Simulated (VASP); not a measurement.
Set up this calculation in VASP 6.6.1, as the native input.

```
Task                   : single point
Functional             : PBE
Potentials or basis    : VASP PAW PBE potentials, release 64 (Zr_sv, H)
Cutoff                 : 520 eV
k mesh                 : 6 × 6 × 4
Occupations            : gaussian, width 0.05 eV
Spin                   : no spin polarisation
Further INCAR settings : ALGO = Fast; EDIFF = 1e-05
```

The structure of ZrH lies in POSCAR:

```
ZrH
1.0
    3.2427916500      0.0000000000      0.0000000000
    0.0000000000      3.2427916500      0.0000000000
    0.0000000000      0.0000000000      4.9479999500
Zr H
2 2
Direct
    0.0000000000      0.5000000000      0.0000000000
    0.5000000000      0.0000000000      0.5000000000
    0.0000000000      0.0000000000      0.7500000000
    0.0000000000      0.0000000000      0.2500000000
```

The input as run:

INCAR

```
PREC = Accurate
ENCUT = 520
EDIFF = 1E-5
ISMEAR = 0
SIGMA = 0.05
LREAL = False
LASPH = True
NELM = 100
ALGO = Fast
ISIF = 2
LWAVE = False
LCHARG = False
GGA = PE
KPAR = 2
```

KPOINTS

```
Automatic mesh
0
Gamma
  6 6 4
```

Potentials or basis: VASP PAW PBE potentials, release 64 (Zr_sv, H).

Command:

```sh
$ cat potpaw_PBE.64/Zr_sv/POTCAR potpaw_PBE.64/H/POTCAR > POTCAR
$ mpirun -np 2 vasp_std > vasp.out
```

Results of the run:

```json
{
 "Pressure": "1.0 GPa",
 "Band gap on the k mesh": "none (metal or under the smearing width)"
}
```

It took 9.5 s on 2 MPI ranks on Intel(R) Xeon(R) 6975P-C (Granite Rapids) (shared host), peak memory 0.15 GiB a rank.
